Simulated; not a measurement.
SnAu: how the energy converges with the cutoff

SnAu, P6_3/mmc, a = 4.314 Å, c = 5.512 Å. The structure is a COD entry; whether it is the stable form wasn't checked. The program: PBE, PAW, cutoff varied, Γ-centred 12×12×8 mesh on 4 atoms, Gaussian smearing 0.10 eV; no spin polarisation. Single points at one geometry, the cutoff alone changed; ΔE is the energy at zero smearing over the run at 850 eV (runs within 0.3 meV/atom of it are left out). The runs up to 380 eV lie under the cutoff recommended for these PAW datasets.

```
cutoff (eV)  ΔE (meV/atom)
        150       45565.76
        200        7373.62
        250         933.59
        300          76.74
        350           6.15
        380           3.03
        420              ?
        460           0.68
```

Problem. Assume ΔE falls exponentially with the cutoff, fit y = ln ΔE against x, the cutoff in eV, to the other rows, and predict the missing value.

Solution. y = 10.727, 8.906, 6.839, 4.340, 1.816, 1.109, -0.386. Means x = 298.6, y = 4.7644; Σ(Δx)² = 69486, ΣΔxΔy = -2676; the slope is their ratio. y = 16.26 − 0.03851 x, a factor of ten per 60 eV. At 420 eV this gives ΔE = 1.09 meV/atom. The run gave 1.61, a ratio of 0.68. Between neighbouring rows the decay runs from a factor of ten per 46 eV to one per 146 eV, so one exponential is only a rough guide.

Timing: 12 of the runs behind this (PBE single point; inputs of 4 atoms) took 3 to 24 s of wall time each (median 8.6 s), on one thread of Arm Neoverse V1 or Intel Xeon 6975P-C (Granite Rapids). Launch command: `dft run input.yaml --threads 1 --pin off --max-ram 2560MiB --backend cpu --events-out ev --progress --plain --runs-dir out`. The hosts were shared, so the times are rough. The program was a development build.
